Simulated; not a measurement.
# TiSe (P6_3/mmc): notebook

The runs below take TiSe through relaxation of cell and atoms, with PBE+D4, PBEsol+D3(BJ).

Program: an electronic-structure code. These are calculated values, not measurements. Logs are shortened: lines on timing, memory, paths and dates and some standing lists are left out, and cuts for length are marked.

### 1 The crystal as given

It takes space group P6_3/mmc (No. 194, hexagonal). Conventional cell: a = 3.559 Å, b = 3.559 Å, c = 6.220 Å, α = 90.00°, β = 90.00°, γ = 120.00°. Around Se (site symmetry -6m2) lie 6 Ti at 2.58 Å. Ti (site symmetry -3m) has 6 Se at 2.58 Å as nearest neighbours.

### 2 Relaxation of cell and atoms, PBE+D4

Contents of input.yaml:

```yaml
crystal:
  lattice:
    - [3.559, 0.0, 0.0]
    - [-1.7795, 3.0821844121, 0.0]
    - [0.0, 0.0, 6.22]
  atoms:
    - { symbol: Se, position: [0.6666666667, 0.3333333333, 0.75] }
    - { symbol: Se, position: [0.3333333333, 0.6666666667, 0.25] }
    - { symbol: Ti, position: [0.0, 0.0, 0.5] }
    - { symbol: Ti, position: [0.0, 0.0, 0.0] }
hamiltonian:
  xc: pbe
  pseudopotentials: { kind: paw }
  dispersion: d4
kpoints:
  mp_grid: { grid: [9, 9, 5] }
scf:
  occupations: { method: fermi_dirac, width: 0.05 }
output:
  forces: true
  stress: true
  eigenvalues: true
  write_density: true
  write_potential: true
  elf: true
  volumetric_format: npy
relax:
  f_tol: 0.01
  max_steps: 40
  cell: { stress_tol: 0.05 }
```

Potentials or basis: built-in PAW.

The run is started by

```sh
$ dft run input.yaml --threads 2 --pin off --max-ram 5632MiB --backend cpu --events-out ev --progress --plain --runs-dir out
```

Log:

```text
Warning: RAYON_NUM_THREADS=2 ignored (pool sized by the plan → 2); use --threads N
Engine: dft, aarch64-unknown-linux-gnu
Pseudopotentials: kind: paw
Pseudopotential: Se, paw, valence charge 16, recommended cutoff 420 eV (normal), Se.paw
Pseudopotential: Ti, paw, valence charge 12, recommended cutoff 420 eV (normal), Ti.paw
Functional definition: PBE
  parameter kappa = 0.804
  parameter beta = 0.06672455060314922
  exchange = pbe_x(kappa = kappa, mu = beta*pi^2/3)
  correlation = pbe_c(beta = beta)
Crystal: 4 atoms, lattice volume = 68.230 Å³
Basis set: ecut = 420 eV, 1299 PW (Γ), exchange–correlation on 48×48×90 points (8 copies of the dense FFT grid, shifted against one another)
Bands: 34, of which v1, the nominal top of the filled ones, is band 28 counted from 1 (27 counted from 0)
Symmetry: 24 space group operations
Space group: P63/mmc (ITA 194), of the structure as read, at distance tolerance 4.1e-5 Å
k-points: 36 of 405
Non-local potential: Se, projectors of the file, l = 0: 2, l = 1: 2, l = 2: 3, l = 3: 1
Non-local potential: Ti, projectors of the file, l = 0: 3, l = 1: 2, l = 2: 3, l = 3: 1
PAW form: soft (Blöchl's): semilocal exchange-correlation on the pseudo side does not see the compensation charge
PAW one-centre angular grid: Se, 590 points (default); XC on 64 Gauss nodes
PAW one-centre angular grid: Ti, 590 points (default); XC on 64 Gauss nodes
Initial density: superposition of atomic densities (neutral atoms: chi_scale 0, normalization atom), corrected by the library's trained network
Initial wavefunctions: pseudopotential atomic-orbital guess
Functional: x = pbe(κ = 0.804, μ = 0.2195149727645171), c = pbe(β = 0.06672455060314922)
SCF iter   1: F=—  HF=-15943.131067 eV  |F-HF|=—  |Δ(HF+E_count)|=         —  Δρ=2.59e-3  dr2=2.60e-3  ethr=1.77e-3  ⟨swp⟩=5.5  Hψ=4602  notcnv=0
preconditioner: auto → Kerker (q_TF=auto, 2.640 Å⁻¹)  [metal: Δε(μ)=0.038 eV  Ē_g=7.297 eV  σ=0.050 eV  W_gap=0.19  n_scr=22 (ndim 8)  ℏωp=20.1 eV  f_vac=0.000  D(μ)=4.13/eV (n_scr^D=36)]
SCF iter   2: F=—  HF=-15943.130662 eV  |F-HF|=—  |Δ(HF+E_count)|=   4.05e-4  Δρ=1.45e-3  dr2=8.27e-4  ethr=4.65e-6  ⟨swp⟩=2.3  Hψ=2316  notcnv=0
SCF iter   3: F=—  HF=-15943.130807 eV  |F-HF|=—  |Δ(HF+E_count)|=   1.45e-4  Δρ=3.40e-4  dr2=8.37e-5  ethr=1.48e-6  ⟨swp⟩=2.1  Hψ=2140  notcnv=0
SCF iter   4: F=—  HF=-15943.130798 eV  |F-HF|=—  |Δ(HF+E_count)|=   9.34e-6  Δρ=1.56e-4  dr2=2.25e-5  ethr=1.49e-7  ⟨swp⟩=2.0  Hψ=2145  notcnv=0
SCF iter   5: F=—  HF=-15943.130798 eV  |F-HF|=—  |Δ(HF+E_count)|=   5.74e-7  Δρ=5.68e-5  dr2=2.22e-6  ethr=4.02e-8  ⟨swp⟩=2.0  Hψ=1420  notcnv=0
SCF iter   6: F=—  HF=-15943.130799 eV  |F-HF|=—  |Δ(HF+E_count)|=   5.67e-7  Δρ=1.63e-5  dr2=1.75e-7  ethr=3.97e-9  ⟨swp⟩=2.0  Hψ=2132  notcnv=0
[... 98 lines left out ...]
basis re-selected at this cell: Δ(F+E_penalty+E_count) = -3.462e-6 eV, ΔP = -0.000 GPa vs the last step (what re-selecting the basis moved, of the pressure what is left beyond the Pulay correction that the steps carried, after the strain that the cell walked since its last selection, with what the two solves' SCF thresholds leave and, on support functions, any second-order correction that the steps lacked; it is no measure of the basis error at this ecutwfc). This SCF's stress stands 8.64e-3 GPa from its target on what of the cell is left free (relax.cell.stress_tol is 5.00e-2 GPa) and its largest allowed force component is 2.78e-17 eV/Å (relax.f_tol is 1.00e-2 eV/Å): within both
SCF converged after 7 iterations
Free energy (F): -15943.369378 eV
Harris-Foulkes:  -15943.369378 eV  (|F-HF|=3.64e-12)
Internal energy: -15943.348794 eV  (E = F + TS)
E sigma→0 (E₀):  -15943.359086 eV
Entropy (-TS):   -0.020584 eV (-5.146 meV/atom)
Fermi energy:    14.860611 eV
--- Per-component energies (eV) ---
  E_band       = -892.109056
  E_kinetic    = 790.828903
  E_local      = -5613.141639  (includes V_loc(G=0)·N_el)
  E_nonlocal   = -1172.884038
  E_hartree    = 2727.840325
  E_xc         = -407.759026
  E_vxc        = -446.521556  (∫ρ·V_xc dr)
  E_paw        = -5919.546630  (= ΣΔE_a)
  E_vpaw       = 93.929474  (= ΣTr[D̂ρ^β])
  E_aug_tail   = -0.000853  (compensation charges beyond the density's cutoff)
  E_ewald      = -6347.179706
  E_disp       = -1.506130  (pairwise vdW)
  E_smearing   = -0.020584  (= −TS)
  E_closure    = 0.000000  (closes the sum)
  Σ components = -15943.369378   (vs F -15943.369378, Δ=0.00e0)
--- Forces (eV/Å), atoms counted from 1 ---
  atom   1  Se    -0.00000000     0.00000000     0.00000000
  atom   2  Se    -0.00000000    -0.00000000     0.00000000
  atom   3  Ti    -0.00000000    -0.00000000     0.00000000
  atom   4  Ti    -0.00000000     0.00000000    -0.00000000
  max |Σ_I F_I| component: 1.39e-17 eV/Å
--- Stress (GPa, compression-positive) ---
       -0.006983      -0.000000       0.000000
       -0.000000      -0.006983       0.000000
        0.000000       0.000000      -0.008644
  P = ⅓ Tr σ = -0.0075 GPa (-0.075 kbar)
--- Band table (eV; the first three rows and the last of 36) ---
  k-point 0: bands = ["-42.4428", "-42.4352", "-33.8603", "-33.8603", "-33.8603", "-33.8603", "-33.8563", "-33.8559", "-33.8436", "-33.8436", "-33.8434", "-33.8434", "-18.8647", "-18.7450", "-18.6672", "-18.6672", "-18.6570", "-18.6570", "-0.9538", "0.1348", "7.2293", "11.6622", "11.6622", "11.8022", "12.8407", "14.0119", "14.0119", "14.6781", "14.6781", "14.9084", "14.9084", "15.9671", "15.9671", "16.2399"]
  k-point 1: bands = ["-42.4421", "-42.4359", "-33.8603", "-33.8603", "-33.8603", "-33.8603", "-33.8562", "-33.8560", "-33.8436", "-33.8436", "-33.8434", "-33.8434", "-18.8534", "-18.7566", "-18.6663", "-18.6663", "-18.6579", "-18.6579", "-0.8669", "0.0077", "7.5381", "10.8848", "11.7773", "11.7773", "13.3930", "13.3930", "13.5442", "14.9737", "14.9737", "15.2466", "15.2466", "15.9190", "16.0416", "16.0416"]
  k-point 2: bands = ["-42.4402", "-42.4379", "-33.8603", "-33.8603", "-33.8603", "-33.8603", "-33.8562", "-33.8560", "-33.8435", "-33.8435", "-33.8435", "-33.8435", "-18.8237", "-18.7867", "-18.6637", "-18.6637", "-18.6605", "-18.6605", "-0.6261", "-0.2956", "8.3777", "9.5643", "12.1181", "12.1181", "12.6692", "12.6692", "14.4073", "15.1493", "15.1493", "15.2149", "15.3552", "15.3552", "16.7572", "16.7572"]
  k-point 35: bands = ["-42.4250", "-42.4229", "-33.8613", "-33.8613", "-33.8608", "-33.8604", "-33.8544", "-33.8544", "-33.8417", "-33.8415", "-33.8415", "-33.8415", "-18.7838", "-18.7627", "-18.7627", "-18.7566", "-18.7566", "-18.7528", "1.0446", "1.0446", "8.8307", "8.8307", "8.9528", "9.4503", "10.0562", "10.0562", "14.4313", "14.4313", "16.1309", "16.2192", "16.2192", "16.3469", "16.7401", "16.7401"]
--- Relaxed structure (6 steps of the walk, 6 accepted, 2 SCFs on fresh bases) ---
  F+E_penalty+E_count = -15943.36937804 eV   max|allowed force component| = 2.776e-17 eV/Å   (the final SCF, on the basis selected at the relaxed cell)
  cell:  # Å, volume = 67.0358 Å³
    - [3.380828288075406, 4.595442378827676e-34, 0.0]
    - [-1.690414144037703, 2.927883183306356, 0.0]
    - [0.0, 0.0, 6.772203118342012]
  atoms:
    - { symbol: Se, position: [0.6666666666666667, 0.3333333333333333, 0.75] }
    - { symbol: Se, position: [0.33333333333333337, 0.6666666666666669, 0.25] }
    - { symbol: Ti, position: [-5.11219437764016e-34, -8.868438197257466e-35, 0.5] }
    - { symbol: Ti, position: [-5.160777808004855e-34, -9.38915383452763e-35, 3.805930691279706e-35] }
```

v_z.tsv:

```text
# z_ang	v_es[eV]	v_tot[eV]
# format = dft-planar-average/11
# xc	pbe
# density_cutoff_ev	1680
# datasets	Se=:simpson_from_first_knot:soft	Ti=:simpson_from_first_knot:soft
# lattice	3.380828288	0.000000000	0.000000000
# lattice	-1.690414144	2.927883183	0.000000000
# lattice	0.000000000	0.000000000	6.772203118
# sites	4
# site	34	1.690414144	0.975961061	5.079152339
# site	34	-0.000000000	1.951922122	1.693050780
# site	22	-0.000000000	-0.000000000	3.386101559
# site	22	-0.000000000	-0.000000000	0.000000000
0.000000	5.098016e0	-6.528051e0
0.141088	5.323557e0	-6.252346e0
0.282175	5.987175e0	-5.442970e0
0.423263	7.025817e0	-4.176395e0
0.564350	8.298665e0	-2.630134e0
0.705438	9.412792e0	-1.274588e0
[... 40 lines left out ...]
6.490028	5.987175e0	-5.442970e0
6.631116	5.323557e0	-6.252346e0
```

Run time: 24 s. Hardware: 2 threads of Arm Neoverse V1, shared host; peak memory 0.4 GiB.

What came out:

| Property | Result |
| --- | --- |
| Free energy | -15943.3694 eV |
| Relaxed volume | 16.76 Å³/atom |
| Relaxed cell | a = 3.381 Å, b = 3.381 Å, c = 6.772 Å, α = 90.00°, β = 90.00°, γ = 120.00° |
| Space group after relaxing (to 0.05 Å) | P6_3/mmc (No. 194) |
| Energy gained by relaxing | 59.6 meV/atom |
| Ionic steps | 8 |
| Pressure after relaxing | 0.0 GPa |
| Band gap on the k mesh | none (metal or under the smearing width) |

The path:
```csv
step,energy change (eV),largest force (eV/Å),volume (Å³)
1,0.0000,0.0000,68.23
2,-0.1713,0.0000,68.42
3,-0.2333,0.0000,66.67
4,-0.2377,0.0000,67.12
5,-0.2380,0.0000,67.02
6,-0.2386,0.0000,67.02
7,-0.2386,0.0000,67.04
8,-0.2386,0.0000,67.04
```

Final structure:
```
CELL_PARAMETERS angstrom
3.38083 0.00000 0.00000
-1.69041 2.92788 0.00000
0.00000 0.00000 6.77220
ATOMIC_POSITIONS crystal
Se 0.66667 0.33333 0.75000
Se 0.33333 0.66667 0.25000
Ti 0.00000 0.00000 0.50000
Ti 0.00000 0.00000 0.00000
```

Levels at points of the mesh, in eV from the Fermi level:
| k point | band 25 | band 26 | band 27 | band 28 | band 29 | band 30 | band 31 | band 32 |
| --- | --- | --- | --- | --- | --- | --- | --- | --- |
| (0.00, 0.00, 0.00) | -2.02 | -0.85 | -0.85 | -0.18 | -0.18 | 0.05 | 0.05 | 1.11 |

Caveat: the plane-wave basis is chosen anew once the cell has moved, so the energies of steps on either side of that aren't comparable; pairwise dispersion overbinds metals, which lowers pressure and volume.

### 3 Relaxation of cell and atoms, PBEsol+D3(BJ)

Changes to input.yaml since step 2:

```diff
@@ -11,5 +11,5 @@
 hamiltonian:
-  xc: pbe
+  xc: pbesol
   pseudopotentials: { kind: paw }
-  dispersion: d4
+  dispersion: d3bj
 kpoints:
@@ -22,6 +22,2 @@
   eigenvalues: true
-  write_density: true
-  write_potential: true
-  elf: true
-  volumetric_format: npy
 relax:
```

Potentials or basis: built-in PAW.

The run is started by

```sh
$ dft run input.yaml --threads 2 --pin off --max-ram 5632MiB --backend cpu --events-out ev --progress --plain --runs-dir out
```

Wall time 21 s (2 threads of Arm Neoverse V1, shared host); peak memory 0.4 GiB.

Results (log left out):

* Free energy: -15803.2496 eV
* Relaxed volume: 15.80 Å³/atom
* Relaxed cell: a = 3.300 Å, b = 3.300 Å, c = 6.702 Å, α = 90.00°, β = 90.00°, γ = 120.00°
* Space group after relaxing (to 0.05 Å): P6_3/mmc (No. 194)
* Energy gained by relaxing: 94.8 meV/atom
* Ionic steps: 8
* Pressure after relaxing: 0.0 GPa
* Band gap on the k mesh: none (metal or under the smearing width)

Step by step:
```
step  energy change (eV)  largest force (eV/Å)  volume (Å³)
   1              0.0000                0.0000        68.23
   2             -0.3151                0.0000        64.28
   3             -0.3704                0.0000        62.75
   4             -0.3790                0.0000        63.30
   5             -0.3794                0.0000        63.18
   6             -0.3793                0.0000        63.18
   7             -0.3793                0.0000        63.19
   8             -0.3793                0.0000        63.19
```

Final structure:
```
Se Ti
1.0
     3.29951    0.00000    0.00000
    -1.64976    2.85746    0.00000
     0.00000    0.00000    6.70244
Se Ti
2 2
Cartesian
  1.6498 0.9525 5.0268
  0.0000 1.9050 1.6756
  0.0000 0.0000 3.3512
  0.0000 0.0000 0.0000
```

Levels at points of the mesh, in eV from the Fermi level:
| k point | band 25 | band 26 | band 27 | band 28 | band 29 | band 30 | band 31 | band 32 |
| --- | --- | --- | --- | --- | --- | --- | --- | --- |
| (0.00, 0.00, 0.00) | -2.24 | -0.60 | -0.60 | -0.18 | -0.18 | 0.09 | 0.09 | 1.21 |

Caveat: the plane-wave basis is chosen anew once the cell has moved, so the energies of steps on either side of that aren't comparable; pairwise dispersion overbinds metals, which lowers pressure and volume; the PAW data sets come from PBE, with cores solved anew for the run's functional, which leaves a small shift of forces and pressure.
